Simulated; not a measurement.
TaS2: strain and displacement

```
CELL_PARAMETERS angstrom
3.35000 0.00000 0.00000
-1.67500 2.90119 0.00000
0.00000 0.00000 5.86000
ATOMIC_POSITIONS crystal
Ta 0.00000 0.00000 0.00000
S 0.33333 0.66667 0.25000
S 0.66667 0.33333 0.75000
```

Atoms are numbered in the order listed.

The cell comes from COD entry 1537360, which wasn't checked; take it as a given geometry. It differs from other determinations.

Spin polarisation is left out, and whether a magnetic state lies lower isn't shown here.

Spin–orbit coupling is left out, though it moves levels of the heavy atoms by tenths of an eV or more.

The calculation used DFT, LDA, all-electron LAPW, scalar-relativistic.

Sampling and basis: a Γ-centred 9×9×5 k mesh, Fermi–Dirac smearing of 0.03 eV, basis error target 1 meV/atom, no spin polarisation.

The unchanged cell is at 1.39 GPa.

In a metal, stresses and small energies carry noise from the k mesh.

x, y and z are the Cartesian axes of the cell as listed; fractional coordinates follow a strain, and an engineering shear is twice the off-diagonal strain component.

Q: One change gave: energy change +1 meV/atom; stress change (xx, yy, zz, yz, xz, xy) -0.50, 0.54, 0.04, 1.13, 0.57, 0.20 GPa, compression positive; change of the force on S2 (0.066, 0.133, 0.004) eV/Å. Which change was it?
A. equal xy, yz and zx engineering shear strains of +3 %
B. equal xy, yz and zx engineering shear strains of -3 %
C. equal xy, yz and zx engineering shear strains of -2 %
D. equal xy, yz and zx engineering shear strains of +1 %
E. equal xy, yz and zx engineering shear strains of -1 %
F. equal xy, yz and zx engineering shear strains of +2 %

A: E. For equal xy, yz and zx engineering shear strains of -3 %: energy change +11 meV/atom; stress change (xx, yy, zz, yz, xz, xy) -1.28, 1.73, 0.21, 3.58, 1.87, 0.97 GPa, compression positive; change of the force on S2 (0.214, 0.423, 0.025) eV/Å. For equal xy, yz and zx engineering shear strains of +2 %: energy change +5 meV/atom; stress change (xx, yy, zz, yz, xz, xy) 1.13, -0.93, 0.10, -2.22, -1.29, -0.49 GPa, compression positive; change of the force on S2 (-0.149, -0.259, 0.011) eV/Å. For equal xy, yz and zx engineering shear strains of -2 %: energy change +5 meV/atom; stress change (xx, yy, zz, yz, xz, xy) -0.92, 1.09, 0.11, 2.33, 1.22, 0.56 GPa, compression positive; change of the force on S2 (0.139, 0.275, 0.013) eV/Å. For equal xy, yz and zx engineering shear strains of +1 %: energy change +1 meV/atom; stress change (xx, yy, zz, yz, xz, xy) 0.55, -0.52, 0.04, -1.10, -0.60, -0.18 GPa, compression positive; change of the force on S2 (-0.068, -0.128, 0.004) eV/Å. For equal xy, yz and zx engineering shear strains of +3 %: energy change +11 meV/atom; stress change (xx, yy, zz, yz, xz, xy) 1.78, -1.28, 0.17, -3.37, -2.01, -0.83 GPa, compression positive; change of the force on S2 (-0.234, -0.390, 0.021) eV/Å.

Time and hardware: 7 timed runs behind this (inputs of 3 atoms) needed 46 to 66 s of wall time each (median 61 s), on one thread of Arm Neoverse V2 or Intel Xeon 6975P-C (Granite Rapids). Launch command: `dft run input.yaml --threads 1 --pin off --max-ram 6144MiB --backend cpu --events-out ev --progress --plain --runs-dir out`. The hosts were shared with other jobs. The program was a development build.
